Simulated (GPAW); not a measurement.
The system is HfTe2.

```xyz
3
Lattice="3.9924 0.0000 0.0000 -1.9962 3.4575 0.0000 0.0000 0.0000 7.0324" Properties=species:S:1:pos:R:3 pbc="T T T"
Hf    0.0000    0.0000    0.0000
Te    1.9962    1.1525    5.2933
Te    0.0000    2.3050    1.7391
```

The cell is a database's computed one.

```yaml
Program: GPAW 26.7.0
Task: relaxation of cell and atoms
Functional: PBE
Dispersion: D3(BJ)
Potentials_or_basis: GPAW PAW data sets (gpaw-data 1.2.1)
Cutoff: 600 eV
Basis: pw
k_mesh: 8 × 8 × 4
Occupations: fermi-dirac, width 0.05 eV
Spin: no spin polarisation
```

At the start: pressure -1.5 GPa; volume 32.36 Å³/atom.

Problem. Where does the relaxation end?

Solution. Over 10 steps the energy falls by 33.8 meV/atom and the volume is 28.55 Å³/atom (-11.8 %); space group P-3m1 (No. 164, to 0.05 Å).

The path:
| step | energy change (eV) | largest force (eV/Å) | pressure (GPa) | volume (Å³) |
| --- | --- | --- | --- | --- |
| 1 | 0.0000 | 0.2098 | -1.54 | 97.07 |
| 2 | -0.0057 | 0.2233 | -1.39 | 96.64 |
| 3 | -0.0488 | 0.3657 | 0.77 | 90.42 |
| 4 | -0.0531 | 0.3143 | 0.67 | 89.98 |
| 5 | -0.0658 | 0.0156 | -0.21 | 88.43 |
| 6 | -0.0676 | 0.0209 | -0.35 | 88.31 |
| 7 | -0.0799 | 0.1900 | -1.02 | 87.45 |
| 8 | -0.0906 | 0.2738 | -1.20 | 86.27 |
| 9 | -0.0977 | 0.1824 | -0.79 | 85.86 |
| 10 | -0.1014 | 0.0016 | -0.08 | 85.64 |

Final structure:
```
Hf Te
1.0
     3.89079    0.00000    0.00000
    -1.94540    3.36953    0.00000
     0.00000    0.00000    6.53251
Hf Te
1 2
Direct
  0.00000 0.00000 0.00000
  0.66667 0.33333 0.72663
  0.33333 0.66667 0.27337
```

Caveat: the real-space grid changes only in steps as the cell moves.

The PBE+D3(BJ) cell relaxation behind this (3 atoms in its input) needed 8.3 min of wall time on one thread of Arm Neoverse V1. The host was shared with other jobs.
